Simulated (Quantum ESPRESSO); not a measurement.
## TaCuN2 under changes of volume

One of the cells (12.377 Å³/atom); the others are scaled copies at fixed shape and fractional positions:

```
CELL_PARAMETERS angstrom
1.56800 0.90529 5.81267
-1.56800 0.90529 5.81267
0.00000 -1.81057 5.81267
ATOMIC_POSITIONS crystal
Ta 0.50000 0.50000 0.50000
Cu 0.00000 0.00000 0.00000
N 0.88100 0.88100 0.88100
N 0.11900 0.11900 0.11900
```

* Program: Quantum ESPRESSO 7.5
* Functional: LDA
* Potentials or basis: GBRV 1.5 LDA
* Cutoff: 762 eV
* Density cutoff: 6095 eV
* k mesh: 8 × 8 × 8
* Occupations: fermi-dirac, width 0.05 eV
* Spin: no spin polarisation

| volume (Å³/atom) | energy over the lowest point (meV/atom) | pressure (GPa) | gap on the mesh (eV) |
| --- | --- | --- | --- |
| 11.634 | ? | ? | ? |
| 11.881 | 86.22 | 24.8 | 0.87 |
| 12.129 | 52.29 | 18.6 | 0.88 |
| 12.377 | 27.52 | 13.0 | 0.89 |
| 12.624 | 11.06 | 7.9 | 0.91 |
| 12.872 | 2.12 | 3.2 | 0.92 |
| 13.119 | 0.00 | -0.9 | 0.93 |

**Question.** What does the run at 11.634 Å³/atom give?

**Answer.** Energy over the lowest point 130.28 meV/atom; pressure 31.7 GPa; gap on the mesh 0.85 eV.

Worked out: A Birch-Murnaghan fit of order 3 (a polynomial in V^(-2/3)) to the other rows has its minimum at 13.08 Å³/atom with B0 = V·E''(V) = 216 GPa and B' = 4.0 at fixed shape and positions, which overstates the stiffness. It gives 130.02 meV/atom at 11.634 Å³/atom, against the run's 130.28, and -dE/dV = 31.9 GPa, against 31.7. A straight line through the other rows of the gap, of slope 0.634 eV per unit of ln V, extrapolates to 0.85 eV, against the run's 0.85.

Energies are extrapolated to zero smearing.

Caveats: spin-orbit coupling is left out, which moves the levels of the heavy elements.

A mesh can miss the band edges.

Run times: 7 timed runs behind this (LDA single point; inputs of 4 atoms) took 1.8 to 2.1 min of wall time each (median 2 min), on 2 MPI ranks of Arm Neoverse V2. Launch command: `OMP_NUM_THREADS=1 mpirun -n 2 pw.x -nk 2 -in pw.in > pw.out`. The hosts were shared with other jobs, which can slow a run.
